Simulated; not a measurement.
**Ga: what the functional changes**

How much do pressure and electronic structure of Ga hang on the functional? The cell is held and solved under LDA, PBEsol, r²SCAN.

Computed with an electronic-structure code (DFT, scalar-relativistic, functionals as named in each step, unless a step's input says otherwise).

## Step 1: Starting point

The structure is orthorhombic, space group Cmcm (No. 63). Conventional cell: a = 2.900 Å, b = 8.130 Å, c = 3.170 Å, α = 90.00°, β = 90.00°, γ = 90.00°. Around Ga (site symmetry m2m) lie 8 Ga at 2.68 to 2.90 Å.

Structure file:

```
CELL_PARAMETERS angstrom
1.45000 -4.06500 0.00000
1.45000 4.06500 0.00000
0.00000 0.00000 3.17000
ATOMIC_POSITIONS crystal
Ga 0.86700 0.13300 0.25000
Ga 0.13300 0.86700 0.75000
```

Atoms are numbered in the order of the input: Ga1, Ga2.

## Step 2: LDA, LAPW

File input.yaml:

```yaml
crystal:
  lattice:
    - [1.45, -4.065, 0.0]
    - [1.45, 4.065, 0.0]
    - [0.0, 0.0, 3.17]
  atoms:
    - { symbol: Ga, position: [0.867, 0.133, 0.25] }
    - { symbol: Ga, position: [0.133, 0.867, 0.75] }
kpoints:
  mp_grid: { grid: [12, 12, 10] }
  band_path:
    path:
      - [0.0, 0.0, 0.0]
      - [-0.5, 0.5, 0.0]
      - [-0.2818093587, 0.7181906413, 0.0]
      - [0.2818093587, 0.2818093587, 0.0]
      - [0.0, 0.0, 0.0]
      - [0.0, 0.0, 0.5]
      - [0.2818093587, 0.2818093587, 0.5]
      - [-0.2818093587, 0.7181906413, 0.5]
      - [-0.5, 0.5, 0.5]
    npoints: 5
scf:
  occupations: { method: fermi_dirac, width: 0.08 }
hamiltonian:
  xc: lda
  pseudopotentials: { kind: all_electron, lapw: { basis_error: 0.001 } }
output:
  forces: true
  stress: true
  eigenvalues: true
```

The program printed, cut to the lines that bear on the results:

```text
LAPW: plane waves up to 8.229 Å⁻¹, error target 1.0e-3 eV per atom; small_component_spin mean_spin; Ga in spheres of 1.341 Å, 21 of its electrons in bands, Dirac shells []
[...]
Pseudopotentials: kind: all_electron
Pseudopotential: Ga, LAPW, valence charge 21, Koelling and Harmon's equation, gaussian nucleus
Functional definition: SPW92
[...]
Crystal: 2 atoms, lattice volume = 37.370 Å³
Basis set: ecut = 257.9800507992473 eV, 341 PW (Γ), FFT grids on a1+a2, a2, a3, exchange–correlation at level 2
Bands: 26, of which v1, the nominal top of the filled ones, is band 21 counted from 1 (20 counted from 0)
Symmetry: 8 space group operations
Space group: Cmcm (ITA 63), of the structure as read, at distance tolerance 3.3e-5 Å
k-points: 258 of 1440
[...]
SCF iter   1: F=—  HF=-105647.817431 eV  |F-HF|=—  |Δ(HF+E_count)|=         —  Δρ=1.22e-2  dr2=3.67e-2  ethr=8.69e-5  ⟨swp⟩=3.0  Hψ=45155  notcnv=0
[...]
SCF iter   8: F=-105647.733733 eV  HF=-105647.733733 eV  |F-HF|=4.10e-9  |Δ(HF+E_count)|=   7.90e-8  Δρ=6.73e-6  dr2=1.73e-8  ethr=7.98e-10  ⟨swp⟩=2.0  Hψ=18924  notcnv=0
[...]
NSCF: frozen V_eff on 41 k-points
SCF converged after 8 iterations
Free energy (F): -105647.733733 eV
[...]
E sigma→0 (E₀):  -105647.725161 eV
Entropy (-TS):   -0.017145 eV (-8.573 meV/atom)
Fermi energy:    11.589583 eV
[...]
--- Forces (eV/Å), atoms counted from 1 ---
  atom   1  Ga     0.00000000     0.17728896     0.00000000
  atom   2  Ga     0.00000000    -0.17728896     0.00000000
[...]
--- Stress (GPa, compression-positive) ---
       -5.844091       0.000000       0.000000
        0.000000      -2.971302       0.000000
        0.000000       0.000000      -2.569187
  P = ⅓ Tr σ = -3.7949 GPa (-37.949 kbar)
--- Band table (eV; the first three rows and the last of 258) ---
  k-point 0: bands = ["-131.3414", "-131.3404", "-82.5732", "-82.5687", "-82.5625", "-82.5617", "-82.5545", "-82.5460", "-3.6431", "-3.6208", "-3.5503", "-3.5354", "-3.3451", "-3.3282", "-3.2984", "-3.2833", "-3.2830", "-3.1234", "0.3354", "9.3367", "9.9102", "14.4399", "18.2447", [...]
[...]
```

Run time: 34 s. Hardware: 1 thread, shared host.

In short: pressure -3.79 GPa; no gap; largest force 0.177 eV/Å.

## Step 3: LDA, PAW

input.yaml: that of step 2 with these lines changed.

```diff
@@ -26,3 +26,3 @@
   xc: lda
-  pseudopotentials: { kind: all_electron, lapw: { basis_error: 0.001 } }
+  pseudopotentials: { kind: paw }
 output:
@@ -31 +31,2 @@
   eigenvalues: true
+  efg: { contact_densities: true }
```

The program printed, cut to the lines that bear on the results:

```text
[...]
Pseudopotentials: kind: paw
Pseudopotential: Ga, paw, valence charge 13, recommended cutoff 420 eV (normal)
[... 1 set-up line as earlier in the session ...]
[...]
Crystal: 2 atoms, lattice volume = 37.370 Å³
Basis set: ecut = 420 eV, 723 PW (Γ)
Bands: 17, of which v1, the nominal top of the filled ones, is band 13 counted from 1 (12 counted from 0)
[... 2 set-up lines as earlier in the session ...]
k-points: 258 of 1440
[...]
SCF iter   1: F=—  HF=-7413.854269 eV  |F-HF|=—  |Δ(HF+E_count)|=         —  Δρ=5.81e-3  dr2=4.80e-3  ethr=1.77e-3  ⟨swp⟩=5.2  Hψ=20319  notcnv=0
[...]
SCF iter   8: F=-7413.851917 eV  HF=-7413.851917 eV  |F-HF|=6.57e-9  |Δ(HF+E_count)|=   2.10e-7  Δρ=3.81e-6  dr2=2.63e-9  ethr=3.85e-10  ⟨swp⟩=5.1  Hψ=18687  notcnv=0
[...]
NSCF: frozen V_eff on 41 k-points
SCF converged after 8 iterations
[...]
  atom   1  Ga     0.00000000     0.17810545     0.00000000
  atom   2  Ga     0.00000000    -0.17810545     0.00000000
[...]
--- Stress (GPa, compression-positive) ---
       -5.883330       0.000000       0.000000
        0.000000      -3.021471       0.000000
        0.000000       0.000000      -2.613811
  P = ⅓ Tr σ = -3.8395 GPa (-38.395 kbar)
--- PAW observables at the nuclei: V_zz in 10²¹ V/m², potentials from the cell's mean, atoms counted from 1 ---
  atom   1  Ga V_zz =    -2.832198   η = 0.2611   by run symmetry: allowed
            electrostatic potential = -4133.038120 V   contact ρ = 186493.035046 e/Å³
  atom   2  Ga V_zz =    -2.832198   η = 0.2611   by run symmetry: allowed
            electrostatic potential = -4133.038120 V   contact ρ = 186493.035046 e/Å³
--- Band table (eV; the first three rows and the last of 258) ---
  k-point 0: bands = ["-5.7418", "-5.7194", "-5.6489", "-5.6336", "-5.4438", "-5.4275", "-5.3971", "-5.3827", "-5.3822", "-5.2228", "-1.7442", "7.2528", "7.8306", "12.3568", "16.1590", "17.2578", "18.1875"]
[...]
```

It took 7.8 s on 1 thread, shared host.

Read from it: pressure -3.84 GPa; no gap; largest force 0.178 eV/Å; Vzz Ga1 -2.83 (η = 0.26) (10²¹ V/m²).

## Step 4: PBEsol, LAPW

input.yaml: that of step 3 with these lines changed.

```diff
@@ -25,4 +25,4 @@
 hamiltonian:
-  xc: lda
-  pseudopotentials: { kind: paw }
+  xc: pbesol
+  pseudopotentials: { kind: all_electron, lapw: { basis_error: 0.001 } }
 output:
@@ -31,2 +31 @@
   eigenvalues: true
-  efg: { contact_densities: true }
```

The program printed, cut to the lines that bear on the results:

```text
LAPW: plane waves up to 8.222 Å⁻¹, error target 1.0e-3 eV per atom; small_component_spin mean_spin; Ga in spheres of 1.341 Å, 21 of its electrons in bands, Dirac shells []
[...]
[... 2 set-up lines as earlier in the session ...]
Functional definition: PBEsol
[...]
Crystal: 2 atoms, lattice volume = 37.370 Å³
Basis set: ecut = 257.5668425624203 eV, 341 PW (Γ), FFT grids on a1+a2, a2, a3, exchange–correlation at level 2
Bands: 26, of which v1, the nominal top of the filled ones, is band 21 counted from 1 (20 counted from 0)
[... 2 set-up lines as earlier in the session ...]
k-points: 258 of 1440
[...]
SCF iter   1: F=—  HF=-105720.121602 eV  |F-HF|=—  |Δ(HF+E_count)|=         —  Δρ=1.27e-2  dr2=3.93e-2  ethr=9.31e-5  ⟨swp⟩=3.0  Hψ=44972  notcnv=0
[...]
SCF iter   8: F=-105720.041322 eV  HF=-105720.041322 eV  |F-HF|=3.67e-9  |Δ(HF+E_count)|=   4.85e-8  Δρ=5.60e-6  dr2=1.36e-8  ethr=5.71e-10  ⟨swp⟩=2.1  Hψ=18936  notcnv=0
[...]
NSCF: frozen V_eff on 41 k-points
SCF converged after 8 iterations
Free energy (F): -105720.041322 eV
[...]
E sigma→0 (E₀):  -105720.032823 eV
Entropy (-TS):   -0.016999 eV (-8.500 meV/atom)
Fermi energy:    11.800379 eV
[...]
--- Forces (eV/Å), atoms counted from 1 ---
  atom   1  Ga     0.00000000     0.19313442     0.00000000
  atom   2  Ga     0.00000000    -0.19313442     0.00000000
[...]
--- Stress (GPa, compression-positive) ---
       -4.084940       0.000000       0.000000
        0.000000      -0.828426       0.000000
        0.000000       0.000000      -0.768385
  P = ⅓ Tr σ = -1.8939 GPa (-18.939 kbar)
--- Band table (eV; the first three rows and the last of 258) ---
[... band rows left out ...]
[...]
```

Wall time 34 s (1 thread, shared host).

In short: pressure -1.89 GPa; no gap; largest force 0.193 eV/Å.

## Step 5: PBEsol, PAW

input.yaml: that of step 4 with these lines changed.

```diff
@@ -26,3 +26,3 @@
   xc: pbesol
-  pseudopotentials: { kind: all_electron, lapw: { basis_error: 0.001 } }
+  pseudopotentials: { kind: paw }
 output:
@@ -31 +31,2 @@
   eigenvalues: true
+  efg: { contact_densities: true }
```

The program printed, cut to the lines that bear on the results:

```text
[...]
[... 3 set-up lines as earlier in the session ...]
[...]
Crystal: 2 atoms, lattice volume = 37.370 Å³
Basis set: ecut = 420 eV, 723 PW (Γ), exchange–correlation on 60×60×48 points (8 copies of the dense FFT grid, shifted against one another)
Bands: 17, of which v1, the nominal top of the filled ones, is band 13 counted from 1 (12 counted from 0)
[... 2 set-up lines as earlier in the session ...]
k-points: 258 of 1440
[...]
SCF iter   1: F=—  HF=-7486.354750 eV  |F-HF|=—  |Δ(HF+E_count)|=         —  Δρ=1.97e-3  dr2=1.12e-3  ethr=1.77e-3  ⟨swp⟩=5.2  Hψ=20222  notcnv=0
[...]
  atom   1  Ga     0.00000000     0.19367631     0.00000000
  atom   2  Ga     0.00000000    -0.19367631     0.00000000
[...]
--- Stress (GPa, compression-positive) ---
       -4.114851       0.000000       0.000000
        0.000000      -0.858563       0.000000
        0.000000       0.000000      -0.803536
  P = ⅓ Tr σ = -1.9256 GPa (-19.256 kbar)
--- PAW observables at the nuclei: V_zz in 10²¹ V/m², potentials from the cell's mean, atoms counted from 1 ---
  atom   1  Ga V_zz =    -2.786353   η = 0.2690   by run symmetry: allowed
            electrostatic potential = -4132.995676 V   contact ρ = 187070.611049 e/Å³
  atom   2  Ga V_zz =    -2.786353   η = 0.2690   by run symmetry: allowed
            electrostatic potential = -4132.995676 V   contact ρ = 187070.611049 e/Å³
--- Band table (eV; the first three rows and the last of 258) ---
  k-point 0: bands = ["-5.4425", "-5.4174", "-5.3473", "-5.3332", "-5.1415", "-5.1254", "-5.0948", "-5.0806", "-5.0797", "-4.9202", "-1.5435", "7.4277", "8.1184", "12.5842", "16.2603", "17.5135", "18.4458"]
[...]
```

Wall time 7.6 s (1 thread, shared host).

This run gives: pressure -1.93 GPa; no gap; largest force 0.194 eV/Å; Vzz Ga1 -2.79 (η = 0.27) (10²¹ V/m²).

## Step 6: r²SCAN, LAPW

input.yaml: that of step 5 with these lines changed.

```diff
@@ -25,4 +25,4 @@
 hamiltonian:
-  xc: pbesol
-  pseudopotentials: { kind: paw }
+  xc: r2scan
+  pseudopotentials: { kind: all_electron, lapw: { basis_error: 0.001 } }
 output:
@@ -31,2 +31 @@
   eigenvalues: true
-  efg: { contact_densities: true }
```

The program printed, cut to the lines that bear on the results:

```text
LAPW: plane waves up to 8.220 Å⁻¹, error target 1.0e-3 eV per atom; small_component_spin mean_spin; Ga in spheres of 1.341 Å, 21 of its electrons in bands, Dirac shells []
[...]
[... 2 set-up lines as earlier in the session ...]
Functional definition: r2SCAN
[...]
Crystal: 2 atoms, lattice volume = 37.370 Å³
Basis set: ecut = 257.42524167599913 eV, 341 PW (Γ), FFT grids on a1+a2, a2, a3, exchange–correlation at level 3
Bands: 26, of which v1, the nominal top of the filled ones, is band 21 counted from 1 (20 counted from 0)
[... 2 set-up lines as earlier in the session ...]
k-points: 258 of 1440
[...]
SCF iter   1: F=—  HF=-105817.443053 eV  |F-HF|=—  |Δ(HF+E_count)|=         —  Δρ=1.23e-2  dr2=3.83e-2  dr2_τ=3.56e-3  ethr=9.09e-5  ⟨swp⟩=3.0  Hψ=44763  notcnv=0
[...]
the basis was enlarged: its passes take 192.8 KiB over the memory plan, 1 of 1 planned eigensolver slots
[...]
SCF iter   9: F=-105817.521390 eV  HF=-105817.521390 eV  |F-HF|=6.81e-9  |Δ(HF+E_count)|=   8.34e-8  Δρ=4.51e-6  dr2=4.80e-9  dr2_τ=5.60e-10  ethr=3.03e-10  ⟨swp⟩=3.0  Hψ=19772  notcnv=0
[...]
NSCF: frozen V_eff on 41 k-points
SCF converged after 9 iterations
Free energy (F): -105817.521390 eV
[...]
E sigma→0 (E₀):  -105817.513492 eV
Entropy (-TS):   -0.015796 eV (-7.898 meV/atom)
Fermi energy:    11.896570 eV
[...]
--- Forces (eV/Å), atoms counted from 1 ---
  atom   1  Ga     0.00000000     0.23476846     0.00000000
  atom   2  Ga     0.00000000    -0.23476846     0.00000000
[...]
--- Stress (GPa, compression-positive) ---
       -3.653701       0.000000       0.000000
        0.000000      -1.239672       0.000000
        0.000000       0.000000       0.250959
  P = ⅓ Tr σ = -1.5475 GPa (-15.475 kbar)
--- Band table (eV; the first three rows and the last of 258) ---
[... band rows left out ...]
[...]
```

It took 40 s on 1 thread, shared host.

Result: pressure -1.55 GPa; no gap; largest force 0.235 eV/Å.

## Step 7: r²SCAN, PAW

input.yaml: that of step 6 with these lines changed.

```diff
@@ -26,3 +26,3 @@
   xc: r2scan
-  pseudopotentials: { kind: all_electron, lapw: { basis_error: 0.001 } }
+  pseudopotentials: { kind: paw }
 output:
@@ -31 +31,2 @@
   eigenvalues: true
+  efg: { contact_densities: true }
```

The program printed, cut to the lines that bear on the results:

```text
[...]
[... 1 set-up line as earlier in the session ...]
Pseudopotential: Ga, paw, valence charge 13, recommended cutoff 500 eV (meta_gga)
[... 1 set-up line as earlier in the session ...]
[...]
Crystal: 2 atoms, lattice volume = 37.370 Å³
Basis set: ecut = 500 eV, 933 PW (Γ), exchange–correlation on 128×128×96 points (64 copies of the dense FFT grid, shifted against one another)
Bands: 17, of which v1, the nominal top of the filled ones, is band 13 counted from 1 (12 counted from 0)
[... 2 set-up lines as earlier in the session ...]
k-points: 258 of 1440
[...]
SCF iter   1: F=—  HF=-7580.323488 eV  |F-HF|=—  |Δ(HF+E_count)|=         —  Δρ=1.13e-2  dr2=1.88e-2  dr2_τ=1.24e-3  ethr=1.77e-3  ⟨swp⟩=5.0  Hψ=19661  notcnv=0
[...]
  atom   1  Ga     0.00000000     0.23599188     0.00000000
  atom   2  Ga     0.00000000    -0.23599188     0.00000000
[...]
--- Stress (GPa, compression-positive) ---
       -3.661425       0.000000       0.000000
        0.000000      -1.223845       0.000000
        0.000000       0.000000       0.243145
  P = ⅓ Tr σ = -1.5474 GPa (-15.474 kbar)
--- PAW observables at the nuclei: V_zz in 10²¹ V/m², potentials from the cell's mean, atoms counted from 1 ---
  atom   1  Ga V_zz =    -3.144622   η = 0.3657   by run symmetry: allowed
            electrostatic potential = -4133.633981 V   contact ρ = 187268.831865 e/Å³
  atom   2  Ga V_zz =    -3.144622   η = 0.3657   by run symmetry: allowed
            electrostatic potential = -4133.633981 V   contact ρ = 187268.831865 e/Å³
--- Band table (eV; the first three rows and the last of 258) ---
  k-point 0: bands = ["-5.9770", "-5.9477", "-5.8774", "-5.8622", "-5.6586", "-5.6473", "-5.6116", "-5.6015", "-5.5963", "-5.4322", "-2.0494", "7.2710", "8.2778", "12.7881", "16.7508", "18.0390", "18.9763"]
[...]
```

It took 14 s on 1 thread, shared host.

Read from it: pressure -1.55 GPa; no gap; largest force 0.236 eV/Å; Vzz Ga1 -3.14 (η = 0.37) (10²¹ V/m²).

## Step 8: Functionals side by side

```
         run  pressure (GPa)  largest force (eV/Å)  Vzz Ga1 (10²¹ V/m²)  SCF cycles, all passes   time
   LDA, LAPW           -3.79                 0.177                    –                       8   34 s
    LDA, PAW           -3.84                 0.178                -2.83                       8  7.8 s
PBEsol, LAPW           -1.89                 0.193                    –                       8   34 s
 PBEsol, PAW           -1.93                 0.194                -2.79                       7  7.6 s
r²SCAN, LAPW           -1.55                 0.235                    –                       9   40 s
 r²SCAN, PAW           -1.55                 0.236                -3.14                       7   14 s
```

## Step 9: Summary of results

```
               quantity      value
   pressure, LDA (LAPW)  -3.79 GPa
pressure, PBEsol (LAPW)  -1.89 GPa
pressure, r²SCAN (LAPW)  -1.55 GPa
```

At the same cell the pressure rises in the order LDA (-3.8 GPa) < PBEsol (-1.9 GPa) < r²SCAN (-1.5 GPa) (LAPW): the lower it is, the smaller the cell that the functional wants. Over the pairs set side by side here (LDA, PBEsol, r²SCAN), PAW stays within 0.04 GPa of LAPW.
